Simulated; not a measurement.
## Equation of state of TaRu

```xyz
2
Lattice="3.1788 0.0000 0.0000 0.0000 3.1788 0.0000 0.0000 0.0000 3.1788" Properties=species:S:1:pos:R:3 pbc="T T T"
Ta    1.5894    1.5894    1.5894
Ru    0.0000    0.0000    0.0000
```

Structure from Materials Project entry mp-12110 (possibly hypothetical), not relaxed further.

Spin polarisation is left out, and whether a magnetic state lies lower isn't shown here.

No spin–orbit coupling, which matters for the heavy atoms here.

Methods: DFT, r2SCAN, all-electron LAPW, scalar-relativistic; DFT, r2SCAN, PAW with the program's default frozen-core files, scalar-relativistic.

For LAPW: a Γ-centred 11×11×11 k mesh, Fermi–Dirac smearing of 0.03 eV, basis error target 1 meV/atom, no spin polarisation. PAW takes a cutoff of 500 eV at this cell (files made with PBE, cores remade for this functional). The runs share mesh, smearing and spin set-up. Plane-wave (PAW) pressures include the program's estimate of the Pulay term.

The cell above is scaled evenly, with fractional coordinates and shape held.

```csv
V/V(cell),V (Å³/atom),"P, LAPW (GPa)","P, PAW (GPa)"
0.9405,15.106,11.15,11.06
0.9800,15.740,-0.68,-0.82
1.0000,16.061,-5.77,-5.94
1.0200,16.382,-10.35,-10.53
1.0600,17.025,?,?
```

Fill in the row V/V(cell) = 1.0600.

P, LAPW (GPa) = -18.17, P, PAW (GPa) = -18.35.

What do Birch–Murnaghan fits to the pressures give?

LAPW: V0 = 15.70 Å³/atom, B0 = 266 GPa, B0′ = 4.3; PAW: V0 = 15.69 Å³/atom, B0 = 268 GPa, B0′ = 4.3.

PAW's V0 lies -0.05 % from the all-electron value and its B0 0.6 %. Symmetry fixes shape and coordinates here, so this is the relaxed modulus.

Timing: 10 timed runs behind this (inputs of 2 atoms) took 7.7 to 48 s of wall time each (median 36 s), on one thread (processor not recorded). Launch command: `dft run input.yaml --threads 1 --pin off --max-ram 2048MiB --backend cpu --events-out ev --progress --plain --runs-dir out`. The program was a development build.
